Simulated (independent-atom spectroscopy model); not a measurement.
**Zr₅Si₃: neutron scattering length density**

Material: Zr₅Si₃, density 5.995 g/cm³ (from a cell in the Crystallography Open Database). Computed from tabulated neutron scattering lengths and cross sections; absorption goes as the wavelength, and magnetic scattering is left out.

Wavelength 2.36 Å.

```
Scattering length density                                : 3.22 × 10⁻⁶ Å⁻²
Critical q                                               : 0.0127 Å⁻¹
Absorption coefficient                                   : 0.0126 cm⁻¹
Incoherent coefficient                                   : 0.000748 cm⁻¹
N × coherent cross section (no crystal structure)        : 0.258 cm⁻¹
1/e length, absorption and incoherent                    : 749 mm
X-ray scattering length density at Cu Kα (rₑNΣf₁, Henke) : 45.5 × 10⁻⁶ Å⁻²
```
